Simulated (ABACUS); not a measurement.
The system is TbTl.

```xyz
2
Lattice="3.7600 0.0000 0.0000 0.0000 3.7600 0.0000 0.0000 0.0000 3.7600" Properties=species:S:1:pos:R:3 pbc="T T T"
Tl    1.8800    1.8800    1.8800
Tb    0.0000    0.0000    0.0000
```

- Program: ABACUS 3.10.1
- Task: single point
- Functional: PBE
- Potentials or basis: PseudoDojo NC SR 0.4.1 PBE standard, lanthanides 3+ (f in core)
- Cutoff: 830 eV
- Density cutoff: 3320 eV
- Basis: plane waves
- k mesh: 7 × 7 × 7
- Occupations: fermi-dirac, width 0.05 eV
- Spin: collinear spin, ferromagnetic start
- Starting moments: [1.0, 1.0] μB

On this cell: largest force zero by symmetry; net moment 0.00 μB per cell; band gap on the k mesh none (metal or under the smearing width).

The same run follows on a disturbed copy (atoms moved at random, drawn with an rms of 0.05 Å):

```
CELL_PARAMETERS angstrom
3.76000 0.00000 0.00000
0.00000 3.76000 0.00000
0.00000 0.00000 3.76000
ATOMIC_POSITIONS crystal
Tl 0.51081 0.50220 0.50086
Tb 0.99842 0.99824 0.00647
```

Q: What does the disturbed cell give?

A: The energy (extrapolated to zero smearing) moves by +1.6 meV/atom; largest force 0.120 eV/Å; net moment 0.00 μB per cell; band gap on the k mesh none (metal or under the smearing width).

Forces on the atoms (eV/Å):
```
Tl  -0.105 -0.034  0.048
Tb   0.105  0.034 -0.048
```

Caveats: the magnetic or orbital state may not be the lowest; all typed moments are zero, and the program then starts from 1 μB on every atom; there are fewer bands than atomic start orbitals, so a level may be missed at k points of high symmetry; the 4f electrons are frozen in the core as for a trivalent ion, so they carry no moment and show no levels.

Cost: of two timed runs behind this (PBE single point; inputs of 2 atoms), the shorter needed 11 s of wall time and the longer 82 s, on 4 MPI ranks of Intel Xeon Platinum 8259CL (Skylake/Cascade Lake). Launch command: `OMP_NUM_THREADS=1 mpirun -np 4 abacus > log`. The hosts were shared, so the times are rough.
